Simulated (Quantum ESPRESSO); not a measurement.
Crystal: SiC (Moissanite 3C).

```
Si C
1.0
     0.00000    2.17900    2.17900
     2.17900    0.00000    2.17900
     2.17900    2.17900    0.00000
Si C
1 1
Direct
  0.00000 0.00000 0.00000
  0.75000 0.75000 0.75000
```

```yaml
Program: Quantum ESPRESSO 7.5
Task: phonons
Functional: LDA
Potentials_or_basis: GBRV 1.5 LDA
Cutoff: 612 eV
Density_cutoff: 4898 eV
k_mesh: 6 × 6 × 6, shifted
Occupations: fermi-dirac, width 0.05 eV
Spin: no spin polarisation
Target_pressure: 10 GPa
Form_of_the_LDA_correlation: PZ81
Mixing_beta: 0.5
Most_SCF_iterations: 120
SCF_threshold: 4e-10 Ry
```

The cell and the atoms were relaxed first at 10 GPa, to 9.74 Å³/atom (a = 3.020 Å, b = 3.020 Å, c = 3.020 Å, α = 60.00°, β = 60.00°, γ = 60.00°), and the response was taken there.

The first run showed a gap, so the response started from a second, tighter run with fixed occupations.

Question: Which optical modes does the crystal have at the zone centre, and which show in infrared and Raman spectra?

Answer: The optical modes are T2. Infrared active: T2. Raman active: T2.

Optical modes at Γ, degenerate ones joined, polar ones without the macroscopic field:
```csv
cm⁻¹,components,symmetry,active in,"IR intensity, summed ((D/Å)²/amu)"
836,3,T2,IR and Raman,62.67
```

Zone-centre frequencies without and with the macroscopic field along z (cm⁻¹):
```
                optical modes in rising order
       without                    836 836 836
with the field                   836 836 1017
```

Born effective charge tensors (e):
atom 1, Si
```
2.76 0.00 0.00
0.00 2.76 0.00
0.00 0.00 2.76
```
atom 2, C
```
-2.76  0.00  0.00
 0.00 -2.76  0.00
 0.00  0.00 -2.76
```

Caveat: the cell is more than 3 GPa from zero pressure, which shifts response properties.

Run time: the LDA phonon run behind this needed 71 s of wall time on one thread of Intel Xeon Platinum 8375C (Ice Lake). The host was shared, so the time is rough.
